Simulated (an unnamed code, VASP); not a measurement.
**HgS: VASP beside the unnamed code**

```
Hg S
1.0
     0.00000    2.92585    2.92585
     2.92585    0.00000    2.92585
     2.92585    2.92585    0.00000
Hg S
1 1
Direct
  0.00000 0.00000 0.00000
  0.75000 0.75000 0.75000
```

Measurements of this composition are mostly on another form, of space group No. 152.

Alike in both runs: task single point; functional PBE; k mesh 8 × 8 × 8; occupations gaussian, width 0.017 eV; no spin polarisation.

|  | VASP | unnamed code |
| --- | --- | --- |
| version | VASP 6.6.1 | unnamed code |
| potentials or method | VASP PAW PBE potentials, release 64 (Hg, S) | unnamed-code PAW |
| plane-wave cutoff (eV) | 520 | 420 |
| valence electrons in the cell | 18 | 26 |

```csv
,VASP,unnamed code,unnamed code less VASP
gap on the k mesh at the Fermi level (eV),none,none,-
pressure (GPa),4.6,4.3,-0.32
```

A gap of «none» marks a metal or a gap that the smearing closes. The functional is the same, so the differences come from potentials, cutoffs and numerics. The two sets of potentials don't hold the same shells in valence.

Spin-orbit coupling is left out, which matters for the levels of Hg.

How long it took:

- unnamed code: 2.3 s of wall time on 2 threads of an Intel Xeon at 2.5 GHz (Skylake/Cascade Lake), started by `dft run input.yaml --threads 2 --pin off --max-ram 5632MiB --backend cpu --events-out ev --progress --plain --runs-dir out`.

Each run was timed once on a shared host, so it is rough. A time includes anything else that the run computed. The unnamed code was a development build. These times show the scale of the cost.
